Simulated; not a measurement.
## SnS stretched along one axis: stress and gap

Cell: an entry of the Crystallography Open Database (COD), whose atoms a relaxation with PBE at fixed cell left in place.

```yaml
crystal:
  lattice:
    - [0.00000, 2.90000, 2.90000]
    - [2.90000, 0.00000, 2.90000]
    - [2.90000, 2.90000, 0.00000]
  atoms:
    - { symbol: Sn, position: [0.50000, 0.50000, 0.50000] }
    - { symbol: S, position: [0.00000, 0.00000, 0.00000] }
```

Atom numbers follow the list; atoms alike are taken as one site, whose name carries the number of the first.

Computed with an electronic-structure code: DFT, PBE, plane waves and PAW, scalar-relativistic, 420 eV cutoff, Γ-centred 13×13×13 k-points, Fermi–Dirac smearing 0.02 eV.

The cell is stretched along z (the third Cartesian axis of the run's cell), x and y held, and the ions relax again each time. Tension counts as positive.

| strain along z (%) | stress along z (GPa) | stress along x (GPa) | gap on the k-mesh (eV) |
| --- | --- | --- | --- |
| -3 | -6.7 | -2.0 | 0.31 |
| -2 | -4.7 | -1.8 | 0.35 |
| -1 | -3.0 | -1.6 | 0.39 |
| 0 | -1.5 | -1.5 | 0.42 |
| +1 | -0.1 | -1.3 | 0.41 |
| +2 | 1.1 | -1.1 | 0.41 |
| +3 | ? | ? | ? |

Task: Estimate the row at +3 % from the others.

Result: stress along z (GPa): 2.2; stress along x (GPa): -1.0; gap on the k-mesh (eV): 0.40. Worked: parabolas through the other 6 rows give 2.1 and -1.0 GPa at +3 %. Their slopes at zero strain are 146 GPa (C₁₁) and 17 GPa (C₁₂). They hold at this cell, where the calculated pressure is 1.5 GPa. The gap follows one line under compression (36 meV per per cent of strain) and another under tension (-8), as when strain splits band edges that were equal; the line on its own side gives 0.40 eV for the withheld row.

PBE gaps are too small, by a third to a half in many semiconductors; their changes with strain are better.

All values belong to this cell and structure model.

Cost: 7 timed runs behind this (inputs of 2 atoms) took 4.1 to 13 s of wall time each (median 9 s), on one thread of Intel Xeon Platinum 8488C (Sapphire Rapids). Launch command: `dft run input.yaml --threads 1 --pin off --max-ram 3072MiB --backend cpu --events-out ev --progress --plain --runs-dir out`. The hosts were shared with other jobs. The program was a development build.
